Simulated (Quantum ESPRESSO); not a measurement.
## ZrRu under changes of volume

One of the cells (17.212 Å³/atom); the others are scaled copies at fixed shape and fractional positions:

```
CELL_PARAMETERS angstrom
3.25300 0.00000 0.00000
0.00000 3.25300 0.00000
0.00000 0.00000 3.25300
ATOMIC_POSITIONS crystal
Ru 0.00000 0.00000 0.00000
Zr 0.50000 0.50000 0.50000
```

* Program: Quantum ESPRESSO 7.5
* Functional: PBE
* Potentials or basis: SSSP 1.3 efficiency PBE
* Cutoff: 816 eV
* Density cutoff: 5987 eV
* k mesh: 8 × 8 × 8
* Occupations: fermi-dirac, width 0.05 eV
* Spin: no spin polarisation

```tsv
volume (Å³/atom)	energy over the lowest point (meV/atom)	pressure (GPa)
16.179	56.13	15.7
16.523	27.83	10.7
16.867	9.69	6.2
17.212	0.71	2.2
17.556	0.00	-1.5
17.900	?	?
18.244	20.03	-7.7
```

What does the run at 17.900 Å³/atom give?

Energy over the lowest point 6.69 meV/atom; pressure -4.7 GPa.

Worked out: A Birch-Murnaghan fit of order 3 (a polynomial in V^(-2/3)) to the other rows has its minimum at 17.41 Å³/atom with B0 = V·E''(V) = 182 GPa and B' = 4.4. It gives 6.68 meV/atom at 17.900 Å³/atom, against the run's 6.69, and -dE/dV = -4.7 GPa, against -4.7.

Energies are extrapolated to zero smearing.

Time and hardware: 7 timed runs behind this (PBE single point; inputs of 2 atoms) took 18 to 22 s of wall time each (median 20 s), on one thread of Arm Neoverse V1. Launch command: `OMP_NUM_THREADS=1 pw.x -in pw.in > pw.out`. The hosts were shared with other jobs, which can slow a run.
